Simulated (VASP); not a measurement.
# MgSe (P1) in VASP: convergence with empty bands

Aim: find how far empty bands must go before the results for MgSe settle, at LDA. This setting moves, with any that are tied to it; all else stays.

All numbers are computed with VASP 6.6.1; they aren't measurements. Logs are shortened: lines on timing, memory, paths and dates and some standing lists are left out, and cuts for length are marked.

### Step 1. The cell of the first run

The typed cell holds 2 atoms: a = 4.199 Å, b = 4.199 Å, c = 4.199 Å, α = 60.00°, β = 60.00°, γ = 60.00°.

The cell comes from a database or a generator and needn't be the stable form of this composition.

The cell isn't the ideal one: atoms moved at random, drawn with an rms of 0.02 Å.

### Step 2. With empty bands 1

Contents of INCAR:

```
PREC = Accurate
ENCUT = 520
EDIFF = 1E-7
ISMEAR = 0
SIGMA = 0.02
LREAL = False
LASPH = True
NELM = 100
ALGO = Normal
ISIF = 2
LWAVE = False
LCHARG = False
NBANDS = 5
```

Contents of KPOINTS:

```
Automatic mesh
0
Gamma
  6 6 6
```

Contents of POSCAR:

```
MgSe
1.0
    0.0000000000      2.9689276942      2.9689276942
    2.9689276942      0.0000000000      2.9689276942
    2.9689276942      2.9689276942      0.0000000000
Se Mg
1 1
Direct
    0.7532220000      0.7513690000      0.7451480000
    0.0012940000     -0.0010060000      0.0003560000
```

Potentials or basis: VASP PAW LDA potentials, release 64 (Se, Mg).

On the command line:

```bash
> cat potpaw_LDA.64/Se/POTCAR potpaw_LDA.64/Mg/POTCAR > POTCAR
> mpirun -np 1 vasp_std > vasp.out
```

OUTCAR:

```text
PREC = Accurate
   ENCUT = 520
   EDIFF = 1E-7
   ISMEAR = 0
   LREAL = False
   LASPH = True
   NELM = 100
   ISIF = 2

 Found    112 irreducible k-points:

 Following reciprocal coordinates:
            Coordinates               Weight
  0.000000  0.000000  0.000000      1.000000
  0.166667  0.000000  0.000000      2.000000
  0.000000  0.166667  0.000000      2.000000
  0.000000  0.000000  0.166667      2.000000
  0.166667  0.166667  0.166667      2.000000
  0.333333  0.000000  0.000000      2.000000
   k-points           NKPTS =    112   k-points in BZ     NKDIM =    112   number of bands    NBANDS=      5
   number of dos      NEDOS =    301   number of ions     NIONS =      2
   total plane-waves  NPLWV =  32768
   dimension x,y,z NGX =    32 NGY =   32 NGZ =   32
   dimension x,y,z NGXF=    64 NGYF=   64 NGZF=   64
   ions per type =               1   1
   NGX,Y,Z   is equivalent  to a cutoff of  12.67, 12.67, 12.67 a.u.
   NGXF,Y,Z  is equivalent  to a cutoff of  25.34, 25.34, 25.34 a.u.
 SYSTEM =  unknown system
   PREC   = accura    normal or accurate (medium, high low for compatibility)
   ISTART =      0    job   : 0-new  1-cont  2-samecut
   ICHARG =      2    charge: 1-file 2-atom 10-const
   ISPIN  =      1    spin polarized calculation?
   LNONCOLLINEAR =      F non collinear calculations
   LSORBIT =      F    spin-orbit coupling
   LASPH  =      T    aspherical Exc in radial PAW
   ENCUT  =  520.0 eV  38.22 Ry    6.18 a.u.   7.81  7.81  7.81*2*pi/ulx,y,z
   NELM   =    100;   NELMIN=  2; NELMDL= -5     # of ELM steps
   EDIFF  = 0.1E-06   stopping-criterion for ELM
   LREAL  =      F    real-space projection
   EDIFFG = 0.1E-05   stopping-criterion for IOM
   NSW    =      0    number of steps for IOM
   IBRION =     -1    ionic relax: 0-MD 1-quasi-New 2-CG
   NFREE  =      0    steps in history (QN), initial steepest desc. (CG)
   ISIF   =      2    stress and relaxation
   ISYM   =      2    0-nonsym 1-usesym 2-fastsym
   POTIM  = 0.5000    time-step for ionic-motion
   TEBEG  =    0.0;   TEEND  =   0.0 temperature during run
   PSTRESS=    0.0 pullay stress
   NELECT =       8.0000    total number of electrons
   NUPDOWN=      -1.0000    fix difference up-down
   EMIN   =  10.00;   EMAX   =-10.00  energy-range for DOS
   EFERMI =   0.00;   METHOD = LEGACY
   ISMEAR =     0;   SIGMA  =   0.02  broadening in eV -4-tet -1-fermi 0-gaus
   EFERMI_NEDOS =   21; number of points for ismear=-14 and -15
   IALGO  =     38    algorithm
   IMIX   =      4    mixing-type and parameters
     AMIX     =   0.40;   BMIX     =  1.00
     AMIX_MAG =   1.60;   BMIX_MAG =  1.00
  volume/ion in A,a.u.               =      26.17       176.60
  Fermi-wavevector in a.u.,A,eV,Ry     =   0.875310  1.654096 10.424342  0.766168
  Thomas-Fermi vector in A             =   1.994963
   LORBIT       =      0    0 simple, 1 ext, 2 COOP (PROOUT), +10 PAW based schemes
   GGA     = CA    functional components
   LHFCALC =     F    Hartree Fock is set to
   AEXX    =    0.0000 exact exchange contribution
   IVDW    =     0    specifies the selected vdW correction
   LEPSILON=     F    determine dielectric tensor
   LRPA    =     F    only Hartree local field effects (RPA)
 non-spin polarized calculation
 Gauss-broadening in eV      SIGMA  =   0.02
  energy-cutoff  :      520.00
  volume of cell :       52.34
 maximum number of plane-waves:      1420
   NGX = 15   NGY = 15   NGZ = 15

 number of electron       8.0000000 magnetization

 Free energy of the ion-electron system (eV)
  ---------------------------------------------------
  ext. energy  EPLUGINS =         0.00000000
  ---------------------------------------------------
  free energy    TOTEN  =        -8.45809242 eV

  energy without entropy =       -8.45809242  energy(sigma->0) =       -8.45809242

 E-fermi :   0.7149     XC(G=0):  -8.5334

 val. band max:        0.6146555102   @ k =   0.0000   0.0000   0.0000
 cond. band min:       3.0163589217   @ k =   0.0000   0.0000   0.0000
 fundamental gap:      2.4017034115
 Fermi energy:         0.7149415692

 k-point     1 :       0.0000    0.0000    0.0000
  band No.  band energies     occupation
      1     -11.0598      2.00000
      2       0.5716      2.00000
      3       0.6082      2.00000
      4       0.6147      2.00000
      5       3.0164      0.00000

 k-point     2 :       0.1667    0.0000    0.0000
  band No.  band energies     occupation
      1     -10.9324      2.00000
      2      -0.6212      2.00000
      3       0.4726      2.00000
      4       0.5076      2.00000
      5       4.1327      0.00000

 k-point     3 :       0.0000    0.1667    0.0000
  band No.  band energies     occupation
      1     -10.9324      2.00000
      2      -0.6193      2.00000
      3       0.4722      2.00000
      4       0.5058      2.00000
      5       4.1328      0.00000

 k-point     4 :       0.0000    0.0000    0.1667
  band No.  band energies     occupation
      1     -10.9318      2.00000
      2      -0.6505      2.00000
      3       0.5037      2.00000
      4       0.5102      2.00000
      5       4.1312      0.00000

 k-point     5 :       0.1667    0.1667    0.1667
  band No.  band energies     occupation
      1     -10.9323      2.00000
      2      -0.6254      2.00000
      3       0.4741      2.00000
      4       0.5109      2.00000
      5       4.1325      0.00000

 k-point     6 :       0.3333    0.0000    0.0000
  band No.  band energies     occupation
      1     -10.6516      2.00000
      2      -2.0869      2.00000
      3       0.2877      2.00000
      4       0.3224      2.00000
      5       4.6922      0.00000

 [... further k-points ...]

------------------------ aborting loop because EDIFF is reached ----------------------------------------

  FORCE on cell =-STRESS in cart. coord.  units (eV):
  Direction    XX          YY          ZZ          XY          YZ          ZX
  --------------------------------------------------------------------------------------
  -------------------------------------------------------------------------------------
  Total       -0.5654719     -0.5656530     -0.5662321      0.0685733     -0.0461126     -0.0528569
  in kB      -17.3098273    -17.3153706    -17.3330991      2.0991184     -1.4115679     -1.6180195
  external PRESSURE =     -17.3194324 kB  Pullay stress =       0.0000000 kB

 VOLUME and BASIS-vectors are now :
 -----------------------------------------------------------------------------
  energy-cutoff  :      520.00
  volume of cell :       52.34
      direct lattice vectors                 reciprocal lattice vectors
     0.000000000  2.968927694  2.968927694    -0.168410972  0.168410972  0.168410972
     2.968927694  0.000000000  2.968927694     0.168410972 -0.168410972  0.168410972
     2.968927694  2.968927694  0.000000000     0.168410972  0.168410972 -0.168410972

 POSITION                                       TOTAL-FORCE (eV/Angst)
 -----------------------------------------------------------------------------------
      4.44305      4.44855      4.46702         0.042597      0.048702     -0.062971
      2.96700      0.00490      2.96978        -0.042597     -0.048702      0.062971
 -----------------------------------------------------------------------------------
    total drift:                                0.000046      0.000020     -0.000075

  FREE ENERGIE OF THE ION-ELECTRON SYSTEM (eV)
  ---------------------------------------------------
  free  energy   TOTEN  =        -8.4580924183 eV

  energy  without entropy=       -8.4580924183  energy(sigma->0) =       -8.45809242
```

Run time: 26 s. Hardware: 1 thread of AMD EPYC 7R43 (Zen 3), shared host; peak memory 0.15 GiB.

What came out:

- Free energy: -8.4581 eV
- Pressure: -1.7 GPa
- Largest force: 0.090 eV/Å
- Band gap on the k mesh: 2.40 eV, direct

### Step 3. With empty bands 2

Changes to INCAR since step 2:

```diff
@@ -12,2 +12,2 @@
 LCHARG = False
-NBANDS = 5
+NBANDS = 6
```

KPOINTS is that of step 2.

POSCAR is that of step 2.

Potentials or basis: VASP PAW LDA potentials, release 64 (Se, Mg).

On the command line:

```bash
> cat potpaw_LDA.64/Se/POTCAR potpaw_LDA.64/Mg/POTCAR > POTCAR
> mpirun -np 1 vasp_std > vasp.out
```

It took 25 s on 1 thread of AMD EPYC 7R43 (Zen 3), shared host; peak memory 0.16 GiB.

What came out:

* Free energy: -8.4581 eV
* Pressure: -1.7 GPa
* Largest force: 0.090 eV/Å
* Band gap on the k mesh: 2.40 eV, direct

### Step 4. With empty bands 3

Changes to INCAR since step 3:

```diff
@@ -12,2 +12,2 @@
 LCHARG = False
-NBANDS = 6
+NBANDS = 7
```

KPOINTS is that of step 3.

POSCAR is that of step 3.

On the command line:

```bash
> cat potpaw_LDA.64/Se/POTCAR potpaw_LDA.64/Mg/POTCAR > POTCAR
> mpirun -np 1 vasp_std > vasp.out
```

It took 29 s on 1 thread of AMD EPYC 7R43 (Zen 3), shared host; peak memory 0.16 GiB.

Results:

```
Free energy            : -8.4581 eV
Pressure               : -1.7 GPa
Largest force          : 0.090 eV/Å
Band gap on the k mesh : 2.40 eV, direct
```

### Step 5. With empty bands 4

Changes to INCAR since step 4:

```diff
@@ -12,2 +12,2 @@
 LCHARG = False
-NBANDS = 7
+NBANDS = 8
```

KPOINTS is that of step 4.

POSCAR is that of step 4.

On the command line:

```bash
> cat potpaw_LDA.64/Se/POTCAR potpaw_LDA.64/Mg/POTCAR > POTCAR
> mpirun -np 1 vasp_std > vasp.out
```

Run time: 30 s. Hardware: 1 thread of AMD EPYC 7R43 (Zen 3), shared host; peak memory 0.16 GiB.

Results:

```
Free energy            : -8.4581 eV
Pressure               : -1.7 GPa
Largest force          : 0.090 eV/Å
Band gap on the k mesh : 2.40 eV, direct
```

### Step 6. With empty bands 6

Changes to INCAR since step 5:

```diff
@@ -12,2 +12,2 @@
 LCHARG = False
-NBANDS = 8
+NBANDS = 10
```

KPOINTS is that of step 5.

POSCAR is that of step 5.

Potentials or basis: VASP PAW LDA potentials, release 64 (Se, Mg).

On the command line:

```bash
> cat potpaw_LDA.64/Se/POTCAR potpaw_LDA.64/Mg/POTCAR > POTCAR
> mpirun -np 1 vasp_std > vasp.out
```

It took 41 s on 1 thread of AMD EPYC 7R43 (Zen 3), shared host; peak memory 0.16 GiB.

What came out:

| Quantity | Value |
| --- | --- |
| Free energy | -8.4581 eV |
| Pressure | -1.7 GPa |
| Largest force | 0.090 eV/Å |
| Band gap on the k mesh | 2.40 eV, direct |

### Step 7. With empty bands 10

Changes to INCAR since step 6:

```diff
@@ -12,2 +12,2 @@
 LCHARG = False
-NBANDS = 10
+NBANDS = 14
```

KPOINTS is that of step 6.

POSCAR is that of step 6.

On the command line:

```bash
> cat potpaw_LDA.64/Se/POTCAR potpaw_LDA.64/Mg/POTCAR > POTCAR
> mpirun -np 1 vasp_std > vasp.out
```

Wall time 58 s (1 thread of AMD EPYC 7R43 (Zen 3), shared host); peak memory 0.17 GiB.

What came out:

```
Free energy            : -8.4581 eV
Pressure               : -1.7 GPa
Largest force          : 0.090 eV/Å
Band gap on the k mesh : 2.40 eV, direct
```

### Step 8. With empty bands 16

Changes to INCAR since step 7:

```diff
@@ -12,2 +12,2 @@
 LCHARG = False
-NBANDS = 14
+NBANDS = 20
```

KPOINTS is that of step 7.

POSCAR is that of step 7.

On the command line:

```bash
> cat potpaw_LDA.64/Se/POTCAR potpaw_LDA.64/Mg/POTCAR > POTCAR
> mpirun -np 1 vasp_std > vasp.out
```

Wall time 94 s (1 thread of AMD EPYC 7R43 (Zen 3), shared host); peak memory 0.19 GiB.

The run converged. Its results:

| Property | Result |
| --- | --- |
| Free energy | -8.4581 eV |
| Pressure | -1.7 GPa |
| Largest force | 0.090 eV/Å |
| Band gap on the k mesh | 2.40 eV, direct |

### Step 9. Summary

| empty bands | energy less the tightest run, at zero smearing (meV/atom) | SCF cycles | CPU time (s) | peak memory (GiB) |
| --- | --- | --- | --- | --- |
| 1 | 0.00 | 13 | 25 | 0.15 |
| 2 | 0.00 | 13 | 25 | 0.16 |
| 3 | 0.00 | 13 | 29 | 0.16 |
| 4 | 0.00 | 13 | 30 | 0.16 |
| 6 | 0.00 | 13 | 41 | 0.16 |
| 10 | 0.00 | 13 | 58 | 0.17 |
| 16 | 0.00 | 13 | 93 | 0.19 |

Against the tightest run, the energy stays within 1 meV/atom from 1 on. The tightest run that finished is the yardstick and may itself not be fully converged.
